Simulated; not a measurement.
What is wrong with this input? (TiSi)

The input below was meant for crystalline TiSi, with PBE, plane waves and PAW.

```yaml
crystal:
  lattice:
    - [3.798949, 0.0, 0.0]
    - [0.0, 1.806697, 2.139481]
    - [0.0, -1.806697, 2.139481]
  atoms:
    - { symbol: Ti, position: [0.0, 0.044836, 0.044836], spin: 2.0 }
    - { symbol: Si, position: [0.5, 0.556664, 0.556664] }
basis:
  ecutwfc: 420
kpoints:
  mp_grid: { grid: [12, 16, 16] }
hamiltonian:
  xc: pbe
scf:
  occupations: { method: gaussian, width: 0.1 }
output:
  forces: true
  stress: true
  eigenvalues: true
  populations: true
magnetization:
  spin_polarized: false
```

Command:

```bash
dft run input.yaml --threads 1 --pin off --max-ram 2560MiB --backend cpu --events-out ev --progress --plain --runs-dir out
```

From the log:

```text
Error: inconsistent input (magnetization.spin_polarized): false but per-atom `spin:`, `per_species`, `initial_magnetization`, `magnetic_field`, or `spin_locking` is set
```

**Question.** Which fault does the input hold?
A. A Hubbard U on a shell that the atom lacks
B. Starting moments without spin polarisation
C. A charge on a gapped cell under fixed occupations
D. An unconverged density accepted at the iteration limit
E. Too few SCF iterations allowed

**Answer.** B. Moments need two spin channels. The cure is the moments removed, as this run is meant to be without spin (a magnetic crystal would need spin polarisation switched on instead).

The change to the input:

```diff
 crystal:
   atoms:
-    - { symbol: Ti, position: [0.0, 0.044836, 0.044836], spin: 2.0 }
+    - { symbol: Ti, position: [0.0, 0.044836, 0.044836] }
-magnetization:
-  spin_polarized: false
```

With the mended input the run converges and gives a pressure of -0.10 GPa, a largest force of 0.039 eV/Å, no gap.

Time of the mended run: 22 s on 1 thread of Arm Neoverse V1, on a shared host, peak memory 0.48 GiB.